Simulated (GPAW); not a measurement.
I:

```
I
1.0
     4.38449    0.00000    0.00000
     0.00000    4.73120    0.00000
     0.00000    0.00000    7.81968
I
4
Direct
  0.00000 0.00000 0.00000
  0.00000 0.50000 0.50000
  0.50000 0.00000 0.50000
  0.50000 0.50000 0.00000
```

| Property | Result |
| --- | --- |
| Program | GPAW 26.7.0 |
| Task | relaxation of cell and atoms |
| Functional | PBE |
| Dispersion | D4 |
| Potentials or basis | GPAW PAW data sets (gpaw-data 1.2.1) |
| Cutoff | 600 eV |
| Basis | pw |
| k mesh | 5 × 5 × 3 |
| Occupations | fermi-dirac, width 0.05 eV |
| Spin | no spin polarisation |

At the start: pressure -0.9 GPa; volume 40.55 Å³/atom.

Problem. Where does the relaxation end?

Solution. Over 34 steps the energy falls by 12.8 meV/atom and the volume is 37.01 Å³/atom (-8.7 %); space group I4/mmm (No. 139, to 0.05 Å).

Step by step:
| step | energy change (eV) | largest force (eV/Å) | pressure (GPa) | volume (Å³) |
| --- | --- | --- | --- | --- |
| 1 | 0.0000 | 0.0000 | -0.88 | 162.21 |
| 2 | -0.0015 | 0.0000 | -0.84 | 161.94 |
| 3 | -0.0043 | 0.0000 | -0.77 | 161.41 |
| 4 | -0.0078 | 0.0000 | -0.65 | 160.65 |
| 5 | -0.0117 | 0.0000 | -0.52 | 159.70 |
| 6 | -0.0154 | 0.0000 | -0.36 | 158.62 |
| 7 | -0.0187 | 0.0000 | -0.21 | 157.47 |
| 8 | -0.0219 | 0.0000 | -0.07 | 156.33 |
| 9 | -0.0255 | 0.0000 | 0.03 | 155.17 |
| 10 | -0.0298 | 0.0000 | 0.09 | 154.05 |
| 11 | -0.0350 | 0.0000 | 0.08 | 153.02 |
| 12 | -0.0402 | 0.0000 | 0.00 | 152.08 |
| 13 | -0.0438 | 0.0000 | -0.12 | 151.17 |
| 14 | -0.0449 | 0.0000 | -0.20 | 149.95 |
| 15 | -0.0450 | 0.0000 | -0.19 | 149.91 |
| 16 | -0.0452 | 0.0000 | -0.16 | 149.83 |
| 17 | -0.0454 | 0.0000 | -0.13 | 149.72 |
| 18 | -0.0456 | 0.0000 | -0.09 | 149.58 |
| 19 | -0.0458 | 0.0000 | -0.05 | 149.42 |
| 20 | -0.0459 | 0.0000 | 0.00 | 149.27 |
| 21 | -0.0460 | 0.0000 | 0.04 | 149.12 |
| 22 | -0.0460 | 0.0000 | 0.07 | 149.00 |
| 23 | -0.0461 | 0.0000 | 0.09 | 148.91 |
| 24 | -0.0462 | 0.0000 | 0.10 | 148.88 |
| 25 | -0.0465 | 0.0000 | 0.08 | 148.92 |
| 26 | -0.0468 | 0.0000 | 0.04 | 149.02 |
| 27 | -0.0471 | 0.0000 | -0.01 | 149.18 |
| 28 | -0.0474 | 0.0000 | -0.07 | 149.31 |
| 29 | -0.0478 | 0.0000 | -0.10 | 149.32 |
| 30 | -0.0484 | 0.0000 | -0.09 | 149.15 |
| 31 | -0.0492 | 0.0000 | -0.03 | 148.78 |
| 32 | -0.0500 | 0.0000 | 0.05 | 148.33 |
| 33 | -0.0508 | 0.0000 | 0.06 | 148.05 |
| 34 | -0.0513 | 0.0000 | -0.01 | 148.04 |

Final structure:
```xyz
4
Lattice="4.5228 0.0000 0.0000 0.0000 4.5334 0.0000 0.0000 0.0000 7.2202" Properties=species:S:1:pos:R:3 pbc="T T T"
I     0.0000    0.0000    0.0000
I     0.0000    2.2667    3.6101
I     2.2614    0.0000    3.6101
I     2.2614    2.2667    0.0000
```

Caveat: the real-space grid changes only in steps as the cell moves.

Timing: the PBE+D4 cell relaxation behind this (4 atoms in its input) needed 11 min (wall time) on one thread of Intel Xeon Platinum 8488C (Sapphire Rapids). The host was shared with other jobs, which can slow a run.
